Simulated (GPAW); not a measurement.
The system is Ta2O5.

```
CELL_PARAMETERS angstrom
3.67700 0.00000 0.00000
0.00000 3.89700 0.00000
0.00000 0.00000 6.21700
ATOMIC_POSITIONS crystal
Ta 0.00000 0.00000 0.00000
Ta 0.50000 0.00000 0.50000
O 0.00000 0.50000 0.00000
O 0.50000 0.00000 0.00000
O 0.50000 0.50000 0.50000
O 0.00000 0.00000 0.68100
O 0.00000 0.00000 0.31900
```

Base run:

```yaml
Program: GPAW 26.7.0
Functional: PBEsol
Potentials_or_basis: PAW data sets generated in the run's folder for this functional
Cutoff: 800 eV
Basis: pw
k_mesh: 5 × 5 × 3
Occupations: fermi-dirac, width 0.05 eV
Spin: no spin polarisation
```

Its results: band gap on the k mesh 0.41 eV, indirect (least direct gap 0.58 eV); pressure 3.3 GPa; largest force 0.840 eV/Å.

Problem. The run is repeated on the same cell with these changes: functional from PBEsol to LDA; potentials or basis from PAW data sets generated in the run's folder for this functional to the program's PAW data sets (release 1.2.1) made for this functional. What comes out?

Solution. Band gap on the k mesh 0.36 eV, indirect (least direct gap 0.52 eV); pressure -3.7 GPa; largest force 0.727 eV/Å.

Caveats: spin-orbit coupling is left out, which moves the levels of the heavy elements; the mesh misses the band edges, which the band path finds closer together.

Not every run made on this cell is shown here.

Wall times with 7 atoms in the input: LDA band structure, 10 min; PBEsol band structure, 10 min. They ran on one thread of Arm Neoverse N1. This isn't a like-for-like benchmark. The hosts were shared with other jobs, which can slow a run.
